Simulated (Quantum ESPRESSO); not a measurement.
# NbRh (P4/mmm) in Quantum ESPRESSO: reference runs

Reference runs on NbRh: the cell as given and a disturbed copy.

Everything below comes from runs of Quantum ESPRESSO 7.5. Logs are shortened: lines on timing, memory, paths and dates and some standing lists are left out, and cuts for length are marked.

### Step 1. Starting point

Symmetry: P4/mmm, No. 123, tetragonal system. Conventional cell: a = 2.842 Å, b = 2.842 Å, c = 3.809 Å, α = 90.00°, β = 90.00°, γ = 90.00°. Rh (site symmetry 4/mmm) has 8 Nb at 2.77 Å and 4 Rh at 2.84 Å as nearest neighbours. Nb (site symmetry 4/mmm) is surrounded by 8 Rh at 2.77 Å and 4 Nb at 2.84 Å.

### Step 2. Single point, PBE

File pw.in:

```
&CONTROL
  calculation = 'scf'
  prefix = 'pwscf'
  outdir = './tmp'
  pseudo_dir = './pseudo'
  tprnfor = .true.
  tstress = .true.
  disk_io = 'nowf'
/
&SYSTEM
  ibrav = 0
  nat = 2
  ntyp = 2
  ecutwfc = 60
  ecutrho = 440
  nbnd = 22
  occupations = 'smearing'
  smearing = 'fd'
  degauss = 0.00367493
/
&ELECTRONS
  conv_thr = 4d-10
  electron_maxstep = 120
  mixing_beta = 0.5
/
ATOMIC_SPECIES
Rh   102.9055 Rh_ONCV_PBE-1.0.oncvpsp.upf
Nb    92.9064 Nb.pbe-spn-kjpaw_psl.0.3.0.UPF
CELL_PARAMETERS angstrom
   2.8420000000    0.0000000000    0.0000000000
   0.0000000000    2.8420000000    0.0000000000
   0.0000000000    0.0000000000    3.8090000000
ATOMIC_POSITIONS crystal
Rh     0.5000000000    0.5000000000    0.5000000000
Nb     0.0000000000    0.0000000000    0.0000000000
K_POINTS automatic
9 9 7 0 0 0
```

Potentials or basis: SSSP 1.3 efficiency PBE.

Started as:

```sh
OMP_NUM_THREADS=1 pw.x -in pw.in > pw.out
```

pw.out:

```text
This program is part of the open-source Quantum ESPRESSO suite
     for quantum simulation of materials; please cite
         "P. Giannozzi et al., J. Phys.:Condens. Matter 21 395502 (2009);
         "P. Giannozzi et al., J. Phys.:Condens. Matter 29 465901 (2017);
         "P. Giannozzi et al., J. Chem. Phys. 152 154105 (2020);
     in publications or presentations arising from this work. More details at

     file Nb.pbe-spn-kjpaw_psl.0.3.0.UPF: wavefunction(s)  4S 4P renormalized
     Message from routine setup:
     using ibrav=0 with symmetry is DISCOURAGED, use correct ibrav instead

     G-vector sticks info
     --------------------
     sticks:   dense  smooth     PW     G-vecs:    dense   smooth      PW
     Sum        1005     553    177                32309    13099    2211

     Using Slab Decomposition

     bravais-lattice index     =            0
     lattice parameter (alat)  =       5.3706  a.u.
     unit-cell volume          =     207.6136 (a.u.)^3
     number of atoms/cell      =            2
     number of atomic types    =            2
     number of electrons       =        30.00
     number of Kohn-Sham states=           22
     kinetic-energy cutoff     =      60.0000  Ry
     charge density cutoff     =     440.0000  Ry
     scf convergence threshold =      4.0E-10
     mixing beta               =       0.5000
     number of iterations used =            8  plain     mixing
     Exchange-correlation= SLA  PW   PBX  PBC
                           (   1   4   3   4   0   0   0)

     celldm(1)=   5.370602  celldm(2)=   0.000000  celldm(3)=   0.000000
     celldm(4)=   0.000000  celldm(5)=   0.000000  celldm(6)=   0.000000

     crystal axes: (cart. coord. in units of alat)
               a(1) = (   1.000000   0.000000   0.000000 )
               a(2) = (   0.000000   1.000000   0.000000 )
               a(3) = (   0.000000   0.000000   1.340253 )

     reciprocal axes: (cart. coord. in units 2 pi/alat)
               b(1) = (  1.000000  0.000000  0.000000 )
               b(2) = (  0.000000  1.000000  0.000000 )
               b(3) = (  0.000000  0.000000  0.746128 )

     PseudoPot. # 1 for Rh read from file:
     Rh_ONCV_PBE-1.0.oncvpsp.upf
     Pseudo is Norm-conserving, Zval = 17.0
     Generated using ONCVPSP code by D. R. Hamann
     Using radial grid of 1442 points,  6 beta functions with:
                l(1) =   0
                l(2) =   0
                l(3) =   1
                l(4) =   1
                l(5) =   2
                l(6) =   2

     PseudoPot. # 2 for Nb read from file:
     Nb.pbe-spn-kjpaw_psl.0.3.0.UPF
     Pseudo is Projector augmented-wave + core cor, Zval = 13.0
     Generated using "atomic" code by A. Dal Corso  v.5.0.99 svn rev. 10869
     Shape of augmentation charge: PSQ
     Using radial grid of 1227 points,  6 beta functions with:
                l(1) =   0
                l(2) =   0
                l(3) =   1
                l(4) =   1
                l(5) =   2
                l(6) =   2
     Q(r) pseudized with 0 coefficients

     atomic species   valence    mass     pseudopotential
     Rh               17.00   102.90550     Rh( 1.00)
     Nb               13.00    92.90640     Nb( 1.00)

     16 Sym. Ops., with inversion, found

   Cartesian axes

     site n.     atom                  positions (alat units)
         1        Rh     tau(   1) = (   0.5000000   0.5000000   0.6701267  )
         2        Nb     tau(   2) = (   0.0000000   0.0000000   0.0000000  )

     number of k points=    60  Fermi-Dirac smearing, width (Ry)=  0.0037
                       cart. coord. in units 2pi/alat
        k(    1) = (   0.0000000   0.0000000   0.0000000), wk =   0.0035273
        k(    2) = (   0.0000000   0.0000000   0.1065897), wk =   0.0070547
        k(    3) = (   0.0000000   0.0000000   0.2131793), wk =   0.0070547
        k(    4) = (   0.0000000   0.0000000   0.3197690), wk =   0.0070547
        k(    5) = (   0.0000000   0.1111111   0.0000000), wk =   0.0141093
        k(    6) = (   0.0000000   0.1111111   0.1065897), wk =   0.0282187
[... 52 lines left out ...]
        k(   59) = (   0.4444444   0.4444444   0.2131793), wk =   0.0282187
        k(   60) = (   0.4444444   0.4444444   0.3197690), wk =   0.0282187

     Dense  grid:    32309 G-vectors     FFT dimensions: (  36,  36,  50)

     Smooth grid:    13099 G-vectors     FFT dimensions: (  27,  27,  36)

     Check: negative core charge=   -0.000002

     Initial potential from superposition of free atoms

     starting charge      29.9974, renormalised to      30.0000
     Starting wfcs are   20 randomized atomic wfcs +    2 random wfcs

     Self-consistent Calculation

     iteration #  1     ecut=    60.00 Ry     beta= 0.50
     Davidson diagonalization with overlap
     ethr =  1.00E-02,  avg # of iterations =  3.3

     total energy              =    -550.74677063 Ry
     estimated scf accuracy    <       1.00890927 Ry

     iteration #  2     ecut=    60.00 Ry     beta= 0.50
     Davidson diagonalization with overlap
     ethr =  3.36E-03,  avg # of iterations =  2.0

     total energy              =    -550.08290461 Ry
     estimated scf accuracy    <       9.84044370 Ry

     iteration #  3     ecut=    60.00 Ry     beta= 0.50
     Davidson diagonalization with overlap
     ethr =  3.36E-03,  avg # of iterations =  2.0

     total energy              =    -551.23410882 Ry
     estimated scf accuracy    <       0.13711054 Ry

     iteration #  4     ecut=    60.00 Ry     beta= 0.50
     Davidson diagonalization with overlap
     ethr =  4.57E-04,  avg # of iterations =  1.4

     total energy              =    -551.25469782 Ry
     estimated scf accuracy    <       0.00515688 Ry

     iteration #  5     ecut=    60.00 Ry     beta= 0.50
     Davidson diagonalization with overlap
     ethr =  1.72E-05,  avg # of iterations =  2.4

     total energy              =    -551.25570754 Ry
     estimated scf accuracy    <       0.00327901 Ry

     iteration #  6     ecut=    60.00 Ry     beta= 0.50
     Davidson diagonalization with overlap
     ethr =  1.09E-05,  avg # of iterations =  1.1

     total energy              =    -551.25616267 Ry
     estimated scf accuracy    <       0.00011761 Ry

     iteration #  7     ecut=    60.00 Ry     beta= 0.50
     Davidson diagonalization with overlap
     ethr =  3.92E-07,  avg # of iterations =  2.3

     total energy              =    -551.25616656 Ry
     estimated scf accuracy    <       0.00002465 Ry

     iteration #  8     ecut=    60.00 Ry     beta= 0.50
     Davidson diagonalization with overlap
     ethr =  8.22E-08,  avg # of iterations =  1.5

     total energy              =    -551.25616985 Ry
     estimated scf accuracy    <       0.00000006 Ry

     iteration #  9     ecut=    60.00 Ry     beta= 0.50
     Davidson diagonalization with overlap
     ethr =  2.05E-10,  avg # of iterations =  5.3

     total energy              =    -551.25617006 Ry
     estimated scf accuracy    <       0.00000011 Ry

     iteration # 10     ecut=    60.00 Ry     beta= 0.50
     Davidson diagonalization with overlap
     ethr =  2.05E-10,  avg # of iterations =  1.9

     total energy              =    -551.25617008 Ry
     estimated scf accuracy    <       0.00000002 Ry

     iteration # 11     ecut=    60.00 Ry     beta= 0.50
     Davidson diagonalization with overlap
     ethr =  6.17E-11,  avg # of iterations =  1.0

     End of self-consistent calculation

          k = 0.0000 0.0000 0.0000 (  1625 PWs)   bands (ev):

   -57.3373 -33.6890 -25.2718 -25.0997 -25.0997  -9.7672  -9.2390  -9.2390
    14.1179  15.6771  16.1504  18.9064  18.9064  20.2316  20.4576  22.3765
    25.3315  25.3315  25.5773  25.7042  33.3195  33.3195

          k = 0.0000 0.0000 0.1066 (  1630 PWs)   bands (ev):

   -57.3373 -33.6899 -25.2695 -25.0994 -25.0994  -9.7862  -9.2403  -9.2403
    14.4171  15.8547  16.2708  19.0144  19.0144  19.9908  20.4878  22.0547
    24.8689  24.8689  24.9724  25.5109  34.1156  34.1156

          k = 0.0000 0.0000 0.2132 (  1638 PWs)   bands (ev):

   -57.3371 -33.6919 -25.2642 -25.0989 -25.0989  -9.8287  -9.2434  -9.2434
    15.2340  16.3071  16.6015  19.2970  19.2970  19.4041  20.5580  21.1127
    23.5937  23.9380  23.9380  25.3605  36.0339  36.0339

          k = 0.0000 0.0000 0.3198 (  1654 PWs)   bands (ev):

   -57.3370 -33.6936 -25.2600 -25.0984 -25.0984  -9.8626  -9.2458  -9.2458
    16.1915  16.7592  16.9901  18.8231  19.5866  19.5866  19.9521  20.6169
    22.6452  23.2222  23.2222  25.2382  37.1936  37.9135

          k = 0.0000 0.1111 0.0000 (  1615 PWs)   bands (ev):

   -57.3351 -33.6762 -25.2684 -25.1255 -25.0973  -9.7583  -9.3633  -9.2292
    14.4385  15.8895  16.3770  18.7638  18.9977  20.3093  20.4010  22.3716
    23.4369  25.0486  25.1978  27.8257  32.1974  34.1580

          k = 0.0000 0.1111 0.1066 (  1624 PWs)   bands (ev):

   -57.3351 -33.6769 -25.2667 -25.1255 -25.0971  -9.7756  -9.3634  -9.2303
    14.7145  16.0639  16.4904  18.8300  19.0666  20.2375  20.3375  21.9891
    23.1308  24.5427  25.3545  26.9502  32.9561  34.8052

          k = 0.0000 0.1111 0.2132 (  1650 PWs)   bands (ev):

   -57.3349 -33.6785 -25.2627 -25.1256 -25.0965  -9.8141  -9.3638  -9.2328
    15.4652  16.4943  16.8107  18.8951  19.2619  19.9308  20.3572  20.9019
    22.6969  23.9112  25.2460  25.2580  34.6969  36.4945

          k = 0.0000 0.1111 0.3198 (  1651 PWs)   bands (ev):

   -57.3348 -33.6797 -25.2594 -25.1257 -25.0961  -9.8446  -9.3644  -9.2347
    16.3466  16.9025  17.1767  18.7449  19.4971  19.6966  19.8403  20.2816
    22.7145  23.5438  23.7202  25.0957  36.2460  36.7671
[... 283 lines left out ...]
          k = 0.3333 0.4444 0.3198 (  1622 PWs)   bands (ev):

   -57.3052 -33.4933 -25.3006 -25.2460 -25.2346 -10.0989  -9.8756  -9.6488
    17.2244  17.5537  17.6621  18.3876  18.6384  19.6791  20.0486  21.9278
    23.5652  25.4111  28.7134  29.5620  30.5168  32.4326

          k = 0.4444 0.4444 0.0000 (  1620 PWs)   bands (ev):

   -57.3014 -33.4713 -25.2967 -25.2964 -25.2207 -10.0612 -10.0567  -9.5730
    15.7486  15.8949  16.3273  16.3835  21.3033  22.4055  24.0299  24.5707
    24.5789  24.8669  24.9924  27.3199  32.9735  33.6427

          k = 0.4444 0.4444 0.1066 (  1622 PWs)   bands (ev):

   -57.3013 -33.4707 -25.2962 -25.2960 -25.2223 -10.0642 -10.0604  -9.5844
    15.9809  16.0820  16.5093  16.5910  21.2078  22.0868  22.3933  23.0207
    24.7468  26.1254  26.4395  27.8639  31.7455  33.7503

          k = 0.4444 0.4444 0.2132 (  1628 PWs)   bands (ev):

   -57.3012 -33.4695 -25.2952 -25.2949 -25.2258 -10.0708 -10.0687  -9.6098
    16.5400  16.6541  17.0364  17.1658  20.5812  20.6843  21.2233  21.9649
    24.3799  26.5267  28.4102  29.5583  30.5945  32.8273

          k = 0.4444 0.4444 0.3198 (  1631 PWs)   bands (ev):

   -57.3011 -33.4685 -25.2945 -25.2939 -25.2287 -10.0760 -10.0753  -9.6301
    17.0502  17.4683  17.7931  17.9131  19.3582  19.4530  20.1717  21.7445
    23.9837  26.6070  29.7519  30.3581  31.4558  31.7217

     the Fermi energy is    21.1691 ev

!    total energy              =    -551.25617008 Ry
     estimated scf accuracy    <          3.3E-10 Ry
     smearing contrib. (-TS)   =      -0.00090923 Ry
     internal energy E=F+TS    =    -551.25526085 Ry

     The total energy is F=E-TS. E is the sum of the following terms:
     one-electron contribution =     -65.88340457 Ry
     hartree contribution      =      53.14904934 Ry
     xc contribution           =     -50.97043695 Ry
     ewald contribution        =    -279.06007447 Ry
     one-center paw contrib.   =    -208.49039419 Ry

     convergence has been achieved in  11 iterations

     Forces acting on atoms (cartesian axes, Ry/au):

     atom    1 type  1   force =     0.00000000    0.00000000    0.00000000
     atom    2 type  2   force =     0.00000000    0.00000000    0.00000000

     Total force =     0.000000     Total SCF correction =     0.000000

     Computing stress (Cartesian axis) and pressure

          total   stress  (Ry/bohr**3)                   (kbar)     P=       69.27
   0.00039249   0.00000000   0.00000000           57.74        0.00        0.00
   0.00000000   0.00039249   0.00000000            0.00       57.74        0.00
   0.00000000   0.00000000   0.00062779            0.00        0.00       92.35

=------------------------------------------------------------------------------=
   JOB DONE.
=------------------------------------------------------------------------------=
```

It took 33 s on 1 thread of Arm Neoverse V2, shared host; peak memory 0.17 GiB.

What came out:

| Quantity | Value |
| --- | --- |
| Free energy | -7500.2223 eV |
| Pressure | 6.9 GPa |
| Band gap on the k mesh | none (metal or under the smearing width) |

### Step 3. Single point, PBE (atoms moved at random, drawn with an rms of 0.05 Å)

Changes to pw.in since step 2:

```diff
@@ -33,4 +33,4 @@
 ATOMIC_POSITIONS crystal
-Rh     0.5000000000    0.5000000000    0.5000000000
-Nb     0.0000000000    0.0000000000    0.0000000000
+Rh     0.4979650000    0.4939990000    0.5000780000
+Nb    -0.0011390000    0.0143270000   -0.0172680000
 K_POINTS automatic
```

Potentials or basis: SSSP 1.3 efficiency PBE.

Started as:

```sh
OMP_NUM_THREADS=1 pw.x -in pw.in > pw.out
```

It took 2.2 min on 1 thread of Arm Neoverse V2, shared host; peak memory 0.29 GiB.

It converged, with:

```
Free energy            : -7500.1955 eV
Pressure               : 7.6 GPa
Largest force          : 0.644 eV/Å
Band gap on the k mesh : none (metal or under the smearing width)
```

Forces on the atoms (eV/Å):
```
Rh   0.012  0.268 -0.585
Nb  -0.012 -0.268  0.585
```

Stress tensor (GPa, compression positive):
```
 6.52  0.00 -0.02
 0.00  6.39 -0.56
-0.02 -0.56  9.77
```

Levels at points of the mesh, in eV from the Fermi level:
```csv
k point,band 13,band 14,band 15,band 16,band 17,band 18
"(0.00, 0.00, 0.00)",-2.27,-0.95,-0.73,1.16,4.12,4.15
```
